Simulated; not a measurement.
A relaxation computed with an electronic-structure code, from input to last step.

```yaml
crystal:
  lattice:
    - [0.0, -6.4579906303, 0.0]
    - [-6.4579906303, 0.0, 0.0]
    - [0.0, 0.0, -7.866827823]
  atoms:
    - { symbol: Si, position: [0.5, 0.5, 0.6654255944] }
    - { symbol: Si, position: [0.5, 0.0, 0.6654255944] }
    - { symbol: Si, position: [0.0, 0.5, 0.6654255944] }
    - { symbol: Si, position: [0.25, 0.25, 0.1654255944] }
    - { symbol: Si, position: [0.0, 0.0, 0.6654255944] }
    - { symbol: Si, position: [0.25, 0.75, 0.1654255944] }
    - { symbol: Si, position: [0.75, 0.25, 0.1654255944] }
    - { symbol: Si, position: [0.75, 0.75, 0.1654255944] }
    - { symbol: Si, position: [0.75, 0.75, 0.8345744056] }
    - { symbol: Si, position: [0.75, 0.25, 0.8345744056] }
    - { symbol: Si, position: [0.25, 0.75, 0.8345744056] }
    - { symbol: Si, position: [0.5, 0.5, 0.3345744056] }
    - { symbol: Si, position: [0.25, 0.25, 0.8345744056] }
    - { symbol: Si, position: [0.5, 0.0, 0.3345744056] }
    - { symbol: Si, position: [0.0, 0.5, 0.3345744056] }
    - { symbol: Si, position: [1.0, 1.0, 0.3345744056] }
    - { symbol: Ta, position: [0.75, 0.25, 0.5] }
    - { symbol: W, position: [0.25, 0.75, 0.5] }
    - { symbol: W, position: [0.5, 0.5, 0.0] }
    - { symbol: W, position: [0.25, 0.25, 0.5] }
    - { symbol: W, position: [0.5, 0.0, 0.0] }
    - { symbol: W, position: [0.0, 0.5, 0.0] }
    - { symbol: W, position: [0.0, 1.0, 1.0] }
basis:
  ecutwfc: 420
  xc_grid: 2
kpoints:
  mp_grid: { grid: [4, 4, 3], shift: [0.5, 0.5, 0.0] }
hamiltonian:
  xc: pbe
scf:
  occupations: { method: gaussian, width: 0.1 }
output:
  forces: true
  stress: false
  eigenvalues: true
  write_density: true
  write_potential: true
  elf: true
  volumetric_format: npy
relax:
  adjacent_minimum: "off"
  f_tol: 0.02
  max_steps: 60
```

```bash
dft run input.yaml --threads 4 --pin off --max-ram 10240MiB --backend cpu --events-out ev --progress --plain --runs-dir out
```

The calculation used DFT PBE, scalar-relativistic, plane waves, PAW.

The cell holds a point defect: Ta after trading places with the vacancy, neutral.

Of 4 frames 4 are shown, positions in Å and forces in eV/Å; the SCF threshold varies from step to step.

```xyz
23
Lattice="0.0000 -6.4580 0.0000 -6.4580 0.0000 0.0000 0.0000 0.0000 -7.8668" Properties=species:S:1:pos:R:3:forces:R:3 pbc="T T T" step=1 free_energy_over_end_meV_per_atom=4.67
Si   -3.2290   -3.2290   -5.2348   -0.3740    0.0085    0.2922
Si    0.0000   -3.2290   -5.2348    0.3740    0.0085    0.2922
Si   -3.2290    0.0000   -5.2348   -0.3740   -0.0085    0.2922
Si   -1.6145   -1.6145   -1.3014    0.0000    0.0000   -0.2075
Si    0.0000    0.0000   -5.2348    0.3740   -0.0085    0.2922
Si   -4.8435   -1.6145   -1.3014    0.0000    0.0000   -0.4350
Si   -1.6145   -4.8435   -1.3014    0.0000    0.0000   -0.0648
Si   -4.8435   -4.8435   -1.3014    0.0000    0.0000    0.1576
Si   -4.8435   -4.8435   -6.5655    0.0000    0.0000   -0.1576
Si   -1.6145   -4.8435   -6.5655    0.0000    0.0000    0.0648
Si   -4.8435   -1.6145   -6.5655    0.0000    0.0000    0.4350
Si   -3.2290   -3.2290   -2.6320   -0.3740    0.0085   -0.2922
Si   -1.6145   -1.6145   -6.5655    0.0000    0.0000    0.2075
Si    0.0000   -3.2290   -2.6320    0.3740    0.0085   -0.2922
Si   -3.2290    0.0000   -2.6320   -0.3740   -0.0085   -0.2922
Si   -6.4580   -6.4580   -2.6320    0.3740   -0.0085   -0.2922
Ta   -1.6145   -4.8435   -3.9334    0.0000    0.0000    0.0000
W    -4.8435   -1.6145   -3.9334    0.0000    0.0000    0.0000
W    -3.2290   -3.2290    0.0000   -0.3165   -0.1948    0.0000
W    -1.6145   -1.6145   -3.9334    0.0000    0.0000    0.0000
W     0.0000   -3.2290    0.0000    0.3165   -0.1948    0.0000
W    -3.2290    0.0000    0.0000   -0.3165    0.1948    0.0000
W    -6.4580    0.0000   -7.8668    0.3165    0.1948    0.0000
23
Lattice="0.0000 -6.4580 0.0000 -6.4580 0.0000 0.0000 0.0000 0.0000 -7.8668" Properties=species:S:1:pos:R:3:forces:R:3 pbc="T T T" step=2 free_energy_over_end_meV_per_atom=0.57
Si   -3.2710   -3.2382   -5.2127    0.0612   -0.0582   -0.0073
Si    0.0420   -3.2382   -5.2127   -0.0612   -0.0582   -0.0073
Si   -3.2710    0.0092   -5.2127    0.0612    0.0582   -0.0073
Si   -1.6145   -1.6145   -1.3193    0.0000    0.0000    0.0582
Si    0.0420    0.0092   -5.2127   -0.0612    0.0582   -0.0073
Si   -4.8435   -1.6145   -1.3268    0.0000    0.0000    0.0990
Si   -1.6145   -4.8435   -1.3124    0.0000    0.0000    0.1271
Si   -4.8435   -4.8435   -1.2942    0.0000    0.0000    0.0120
Si   -4.8435   -4.8435   -6.5726    0.0000    0.0000   -0.0120
Si   -1.6145   -4.8435   -6.5544    0.0000    0.0000   -0.1271
Si   -4.8435   -1.6145   -6.5400    0.0000    0.0000   -0.0990
Si   -3.2710   -3.2382   -2.6541    0.0612   -0.0582    0.0073
Si   -1.6145   -1.6145   -6.5475    0.0000    0.0000   -0.0582
Si    0.0420   -3.2382   -2.6541   -0.0612   -0.0582    0.0073
Si   -3.2710    0.0092   -2.6541    0.0612    0.0582    0.0073
Si   -6.4160   -6.4488   -2.6541   -0.0612    0.0582    0.0073
Ta   -1.6145   -4.8435   -3.9334    0.0000    0.0000    0.0000
W    -4.8435   -1.6145   -3.9334    0.0000    0.0000    0.0000
W    -3.2556   -3.2398    0.0000    0.2926    0.1406    0.0000
W    -1.6145   -1.6145   -3.9334    0.0000    0.0000    0.0000
W     0.0266   -3.2398    0.0000   -0.2926    0.1406    0.0000
W    -3.2556    0.0108    0.0000    0.2926   -0.1406    0.0000
W    -6.4313    0.0108   -7.8668   -0.2926   -0.1406    0.0000
23
Lattice="0.0000 -6.4580 0.0000 -6.4580 0.0000 0.0000 0.0000 0.0000 -7.8668" Properties=species:S:1:pos:R:3:forces:R:3 pbc="T T T" step=3 free_energy_over_end_meV_per_atom=0.02
Si   -3.2680   -3.2425   -5.2134    0.0152    0.0004    0.0049
Si    0.0390   -3.2425   -5.2134   -0.0152    0.0004    0.0049
Si   -3.2680    0.0135   -5.2134    0.0152   -0.0004    0.0049
Si   -1.6145   -1.6145   -1.3222    0.0000    0.0000    0.0012
Si    0.0390    0.0135   -5.2134   -0.0152   -0.0004    0.0049
Si   -4.8435   -1.6145   -1.3227    0.0000    0.0000    0.0188
Si   -1.6145   -4.8435   -1.3076    0.0000    0.0000    0.0361
Si   -4.8435   -4.8435   -1.2854    0.0000    0.0000    0.0182
Si   -4.8435   -4.8435   -6.5814    0.0000    0.0000   -0.0182
Si   -1.6145   -4.8435   -6.5592    0.0000    0.0000   -0.0361
Si   -4.8435   -1.6145   -6.5441    0.0000    0.0000   -0.0188
Si   -3.2680   -3.2425   -2.6534    0.0152    0.0004   -0.0049
Si   -1.6145   -1.6145   -6.5446    0.0000    0.0000   -0.0012
Si    0.0390   -3.2425   -2.6534   -0.0152    0.0004   -0.0049
Si   -3.2680    0.0135   -2.6534    0.0152   -0.0004   -0.0049
Si   -6.4189   -6.4445   -2.6534   -0.0152   -0.0004   -0.0049
Ta   -1.6145   -4.8435   -3.9334    0.0000    0.0000    0.0000
W    -4.8435   -1.6145   -3.9334    0.0000    0.0000    0.0000
W    -3.2403   -3.2315    0.0000   -0.0424   -0.0352    0.0000
W    -1.6145   -1.6145   -3.9334    0.0000    0.0000    0.0000
W     0.0114   -3.2315    0.0000    0.0424   -0.0352    0.0000
W    -3.2403    0.0025    0.0000   -0.0424    0.0352    0.0000
W    -6.4466    0.0025   -7.8668    0.0424    0.0352    0.0000
23
Lattice="0.0000 -6.4580 0.0000 -6.4580 0.0000 0.0000 0.0000 0.0000 -7.8668" Properties=species:S:1:pos:R:3:forces:R:3 pbc="T T T" step=4 free_energy_over_end_meV_per_atom=0.00
Si   -3.2666   -3.2423   -5.2134   -0.0010    0.0018    0.0027
Si    0.0376   -3.2423   -5.2134    0.0010    0.0018    0.0027
Si   -3.2666    0.0133   -5.2134   -0.0010   -0.0018    0.0027
Si   -1.6145   -1.6145   -1.3210    0.0000    0.0000   -0.0029
Si    0.0376    0.0133   -5.2134    0.0010   -0.0018    0.0027
Si   -4.8435   -1.6145   -1.3222    0.0000    0.0000   -0.0007
Si   -1.6145   -4.8435   -1.3055    0.0000    0.0000    0.0061
Si   -4.8435   -4.8435   -1.2862    0.0000    0.0000    0.0063
Si   -4.8435   -4.8435   -6.5806    0.0000    0.0000   -0.0063
Si   -1.6145   -4.8435   -6.5613    0.0000    0.0000   -0.0061
Si   -4.8435   -1.6145   -6.5446    0.0000    0.0000    0.0007
Si   -3.2666   -3.2423   -2.6534   -0.0010    0.0018   -0.0027
Si   -1.6145   -1.6145   -6.5459    0.0000    0.0000    0.0029
Si    0.0376   -3.2423   -2.6534    0.0010    0.0018   -0.0027
Si   -3.2666    0.0133   -2.6534   -0.0010   -0.0018   -0.0027
Si   -6.4204   -6.4447   -2.6534    0.0010   -0.0018   -0.0027
Ta   -1.6145   -4.8435   -3.9334    0.0000    0.0000    0.0000
W    -4.8435   -1.6145   -3.9334    0.0000    0.0000    0.0000
W    -3.2424   -3.2328    0.0000    0.0011   -0.0046    0.0000
W    -1.6145   -1.6145   -3.9334    0.0000    0.0000    0.0000
W     0.0134   -3.2328    0.0000   -0.0011   -0.0046    0.0000
W    -3.2424    0.0039    0.0000    0.0011    0.0046    0.0000
W    -6.4446    0.0039   -7.8668   -0.0011    0.0046    0.0000
```

It took 24 s on 4 threads of Intel(R) Xeon(R) Processor @ 2.70GHz (shared host), peak memory 1.2 GiB.

Spin–orbit coupling is left out, which can shift energies with elements as heavy as these.